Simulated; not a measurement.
# Energy ranking of Ta2P structures

Theory: DFT PBE, scalar-relativistic, plane waves, PAW. All cells share a 420 eV cutoff and Γ-centred k meshes spaced at most 0.3 Å⁻¹ (0.19 for metals, 2π included).

All energies are static (0 K, no zero-point motion). Larger cells and other orderings weren't all tried, so the list isn't exhaustive. The k mesh leaves about 4 meV/atom of noise in metals. Spin–orbit coupling is left out. No run is spin-polarised.

```csv
#,started from,space group,atoms,V (Å³/atom),ΔE (meV/atom),gap on mesh (eV)
1,database cell,Pnnm (No. 58),36,16.0,0,0.00
2,fluorite type,Fm-3m (No. 225),3,17.5,657,0.00
3,sites of a reported Hg2Rh cell,P4/mmm (No. 123),3,17.8,745,0.00
4,sites of a reported TbCd2 cell,P6/mmm (No. 191),3,17.5,1394,0.00
5,beta-cristobalite type,Fd-3m (No. 227),6,49.6,3514,0.00
```

The lowest structure: Space group Pnnm (No. 58), orthorhombic, a = 11.619 Å, b = 14.523 Å, c = 3.414 Å. Ta on Wyckoff site g (4 atoms of the primitive cell) is coordinated by 3 P at 2.56–2.75 Å and 8 Ta at 2.93–2.99 Å (next Ta at 3.26 Å); around Ta on Wyckoff site g (4 atoms of the primitive cell) lie 5 P at 2.50–2.55 Å; around Ta on Wyckoff site g (4 atoms of the primitive cell) lie 3 P at 2.49–2.57 Å, 1 P at 2.73 Å and 4 Ta at 2.89–2.97 Å (next Ta at 3.23 Å); around Ta on Wyckoff site g (4 atoms of the primitive cell) lie 3 P at 2.50–2.64 Å and 8 Ta at 2.89–3.10 Å (next Ta at 3.38 Å); Ta on Wyckoff site g (4 atoms of the primitive cell) has 4 P at 2.56–2.58 Å. Its energy against the elements is -0.76 eV/atom. Formation energies are uncorrected and refer to the lowest elemental structures computed at the same level.

Space group Pnnm (No. 58). a = 11.619 Å, b = 14.523 Å, c = 3.414 Å, α = 90.00°, β = 90.00°, γ = 90.00°
```csv
atom,site,symmetry,x,y,z
Ta,4g,..m,0.4699,0.3905,0.0000
Ta,4g,..m,0.8032,0.2048,0.0000
Ta,4g,..m,0.8774,0.4222,0.0000
Ta,4g,..m,0.9130,0.5798,0.5000
Ta,4g,..m,0.4219,0.7547,0.5000
Ta,4g,..m,0.3484,0.5230,0.5000
P,4g,..m,0.8159,0.8480,0.5000
P,4g,..m,0.2556,0.9170,0.5000
P,4g,..m,0.0779,0.7053,0.5000
```

The second: Space group Fm-3m (No. 225), cubic, a = 5.941 Å. Around Ta lie 4 P at 2.57 Å and 6 Ta at 2.97 Å; P is coordinated by 8 Ta at 2.57 Å.

Run times: 9 of the runs behind this took 5.4 s to 45 min of wall time each (median 43 s), on 1 to 4 threads of Arm Neoverse N1 or Arm Neoverse V1 (where recorded). Launch command of the longest: `dft run input.yaml --threads 4 --pin off --max-ram 10240MiB --backend cpu --events-out ev --progress --plain --runs-dir out`. Some hosts were shared with other jobs. The program was a development build.
